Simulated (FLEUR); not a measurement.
# W (Fm-3m) in FLEUR: further runs, part 2 of 2

FLEUR MaX-R8.1 (later development tree). The steps go on from the part before.

## 5. Equation of state, LDA, 16.73 Å³/atom

File inp.xml:

```xml
<?xml version="1.0" encoding="UTF-8" standalone="no"?>
<fleurInput fleurInputVersion="0.39">
   <comment>
      W                                                                                                   
   </comment>
   <calculationSetup>
      <cutoffs Kmax="4.1" Gmax="12.7" GmaxXC="12.7" numbands="0"/>
      <scfLoop itmax="60" minDistance="0.00001" maxIterBroyd="15" imix="Anderson" alpha="0.05" precondParam="0.0" spinf="2.0" sdNocoIR="T"/>
      <coreElectrons ctail="T" frcor="F" kcrel="0" coretail_lmax="0"/>
      <xcFunctional name="vwn" relativisticCorrections="F"/>
      <magnetism jspins="1"/>
      <soc l_soc="F" theta="0.0" phi="0.0" spav="F"/>
      <expertModes spex="0" secvar="F"/>
      <geometryOptimization l_f="F" forcealpha="1.0" forcemix="BFGS" epsdisp="0.00001" epsforce="0.00001"/>
      <ldaU l_linMix="F" mixParam="0.05" spinf="1.0"/>
   </calculationSetup>
   <cell>
      <bzIntegration valenceElectrons="28.0" mode="hist" fermiSmearingEnergy="0.00183747">
         <kPointListSelection listName="default-1"/>
         <!-- k-points included here -->
         <xi:include xmlns:xi="http://www.w3.org/2001/XInclude" href="kpts.xml"> </xi:include>
      </bzIntegration>
      <!-- symmetry operations included here -->
      <xi:include xmlns:xi="http://www.w3.org/2001/XInclude" href="sym.xml"> </xi:include>
      <bulkLattice scale="1.0000000000">
         <bravaisMatrix>
            <row-1>    0.0000000000000000     3.8361440329379994     3.8361440329379994</row-1>
            <row-2>    3.8361440329379994     0.0000000000000000     3.8361440329379994</row-2>
            <row-3>    3.8361440329379994     3.8361440329379994     0.0000000000000000</row-3>
         </bravaisMatrix>
      </bulkLattice>
   </cell>
   <atomSpecies>
      <species name="Tungsten (W)" element="W" atomicNumber="74">
         <mtSphere radius="2.46" gridPoints="829" logIncrement="0.016"/>
         <atomicCutoffs lmax="10" lnonsphr="10"/>
         <electronConfig flipSpins="F">
            <coreConfig>(1s1/2) (2s1/2) (2p1/2) (2p3/2) (3s1/2) (3p1/2) (3p3/2) (4s1/2) (3d3/2) (3d5/2) (4p1/2) (4p3/2) (4d3/2) (4d5/2)</coreConfig>
            <valenceConfig>(5s1/2) (5p1/2) (5p3/2) (6s1/2) (4f5/2) (4f7/2) (5d3/2) (5d5/2)</valenceConfig>
            <stateOccupation state="(5d3/2)" spinUp="0.800000" spinDown="0.800000"/>
            <stateOccupation state="(5d5/2)" spinUp="1.200000" spinDown="1.200000"/>
         </electronConfig>
         <energyParameters s="6" p="6" d="5" f="4"/>
         <lo type="SCLO" l="0" n="5" eDeriv="0"/>
         <lo type="SCLO" l="1" n="5" eDeriv="0"/>
         <lo type="SCLO" l="2" n="5" eDeriv="2"/>
         <lo type="SCLO" l="3" n="4" eDeriv="2"/>
      </species>
   </atomSpecies>
   <atomGroups>
      <atomGroup species="Tungsten (W)">
         <relPos label="                   1">.0000000000 .0000000000 .0000000000</relPos>
         <force calculate="T" relaxXYZ="TTT"/>
      </atomGroup>
   </atomGroups>
   <output dos="F" band="F" slice="F">
      <checks vchk="F" cdinf="F"/>
      <bandDOS minEnergy="-.5*Htr" maxEnergy="0.5*Htr" sigma="0.015" storeEVData="T"/>
      <vacuumDOS vacdos="F" integ="F" star="F" nstars="0" locx1="0.0" locy1="0.0" locx2="0.0" locy2="0.0" nstm="0" tworkf="0.0"/>
      <unfoldingBand unfoldBand="F" supercellX="1" supercellY="1" supercellZ="1"/>
      <plotting iplot="0" polar="F">
         <plot TwoD="T" vec1="  1.0  0.0  0.0" vec2="  0.0  1.0  0.0" vec3="  0.0  0.0  1.0" zero="  0.0  0.0  0.0" file="plot"/>
      </plotting>
      <chargeDensitySlicing numkpt="0" minEigenval="0.0" maxEigenval="0.0" nnne="0" pallst="F"/>
      <specialOutput eonly="F"/>
      <moessbauerParams electricFieldGradient="T" isomerShift="T" coreHyperfine="T" valenceHyperfine="T"/>
      <magneticCircularDichroism mcd="F" energyLo="-10.0" energyUp="0.0"/>
   </output>
  <!-- We include the file relax.xml here to enable relaxations (see documentation) -->
  <xi:include xmlns:xi="http://www.w3.org/2001/XInclude" href="relax.xml"> <xi:fallback/> </xi:include>
</fleurInput>
```

The run is started by

```sh
> inpgen -f crystal.txt -profile fastHighL
> # inp.xml edited to the form shown
> fleur_MPI
```

Run time: 8.9 s. Hardware: 1 thread of Intel Xeon Platinum 8559C (Emerald Rapids), shared host; peak memory 0.08 GiB.

Results (log left out):

```
Free energy                                           : -439647.2877 eV
Band gap on the k mesh                                : none (metal or under the smearing width)
Valence electrons inside the program's atomic spheres : W 25.85 (radii W 2.46 bohr)
```

## 6. Equation of state, LDA, 17.40 Å³/atom (volume scaled by 1.04)

inp.xml, as its differences from that of step 5:

```diff
@@ -24,3 +24,3 @@
       <xi:include xmlns:xi="http://www.w3.org/2001/XInclude" href="sym.xml"> </xi:include>
-      <bulkLattice scale="1.0000000000">
+      <bulkLattice scale="1.0131594038">
          <bravaisMatrix>
```

Potentials or basis: all-electron, FLAPW.

The run is started by

```sh
> inpgen -f crystal.txt -profile fastHighL
> # inp.xml edited to the form shown
> fleur_MPI
```

Run time: 10 s. Hardware: 1 thread of Intel Xeon Platinum 8559C (Emerald Rapids), shared host; peak memory 0.08 GiB.

It converged, with:

- Free energy: -439647.1950 eV
- Band gap on the k mesh: none (metal or under the smearing width)
- Valence electrons inside the program's atomic spheres: W 25.77 (radii W 2.46 bohr)

## 7. Equation of state, LDA, 17.73 Å³/atom (volume scaled by 1.06)

inp.xml, as its differences from that of step 6:

```diff
@@ -24,3 +24,3 @@
       <xi:include xmlns:xi="http://www.w3.org/2001/XInclude" href="sym.xml"> </xi:include>
-      <bulkLattice scale="1.0131594038">
+      <bulkLattice scale="1.0196128224">
          <bravaisMatrix>
```

The run is started by

```sh
> inpgen -f crystal.txt -profile fastHighL
> # inp.xml edited to the form shown
> fleur_MPI
```

It took 10 s on 1 thread of Intel Xeon Platinum 8559C (Emerald Rapids), shared host; peak memory 0.08 GiB.

Results (log left out):

| Quantity | Value |
| --- | --- |
| Free energy | -439647.1358 eV |
| Band gap on the k mesh | none (metal or under the smearing width) |
| Valence electrons inside the program's atomic spheres | W 25.73 (radii W 2.46 bohr) |

## 8. Equation of state, LDA

Potentials or basis: all-electron, FLAPW.

This step only gathers the single runs of the series.

What came out:

| Item | Value |
| --- | --- |
| Equilibrium volume | 15.72 Å³/atom (rough: see the caveat) |
| Bulk modulus | 323 GPa (rough) |

Energy against volume, from the lowest point:
```csv
volume (Å³/atom),energy (meV/atom)
15.727,0.00
16.062,7.27
16.731,58.93
17.400,151.68
17.735,210.87
```

Caveat: the minimum lies near or beyond the end of the volumes run. Spin-orbit coupling is left out, which matters for the levels of W.
